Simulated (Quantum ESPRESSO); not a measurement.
Crystal: CSO.

```xyz
3
Lattice="3.2940 1.9018 2.0235 -3.2940 1.9018 2.0235 0.0000 -3.8036 2.0235" Properties=species:S:1:pos:R:3 pbc="T T T"
S     0.0000    0.0000    3.2842
O     0.0000    0.0000    6.0189
C     0.0000    0.0000    4.8425
```

The cell comes from a database or a generator and needn't be the stable form of this composition.

```yaml
Program: Quantum ESPRESSO 7.5
Task: single point
Functional: PBEsol
Potentials_or_basis: GBRV 1.5 PBEsol
Cutoff: 612 eV
Density_cutoff: 4898 eV
k_mesh: 7 × 7 × 7
Occupations: fermi-dirac, width 0.05 eV
Spin: no spin polarisation
```

On this cell: pressure -0.5 GPa; largest force 0.640 eV/Å; band gap on the k mesh 4.91 eV, indirect (least direct gap 5.04 eV).

The same run follows on a disturbed copy (atoms moved at random, drawn with an rms of 0.05 Å):

```
CELL_PARAMETERS angstrom
3.29399 1.90179 2.02352
-3.29399 1.90179 2.02352
0.00000 -3.80357 2.02352
ATOMIC_POSITIONS crystal
S 0.53721 0.54183 0.53875
O 0.98830 0.99803 0.99781
C 0.80369 0.80745 0.79619
```

Task: What does the disturbed cell give?

Result: The energy moves by +12.4 meV/atom; pressure -1.9 GPa; largest force 1.584 eV/Å; band gap on the k mesh 4.66 eV, indirect (least direct gap 4.80 eV).

Forces in eV/Å, atoms in the order of the input:
```
S    0.044  0.185  1.555
O    0.059  0.206 -0.024
C   -0.103 -0.391 -1.532
```

Stress tensor (GPa, compression positive):
```
-0.10 -0.01  0.00
-0.01 -0.12 -0.10
 0.00 -0.10 -5.44
```

Caveats: an odd mesh through Γ misses points on the zone boundary, where band edges often lie.

Run times: of two timed runs behind this (PBEsol single point; inputs of 3 atoms), the shorter took 19 s of wall time and the longer 54 s, on 2 MPI ranks of Arm Neoverse V1 or Arm Neoverse V2. Launch command of the longer: `OMP_NUM_THREADS=1 mpirun -n 2 pw.x -nk 2 -in pw.in > pw.out`. The hosts were shared, so the times are rough.
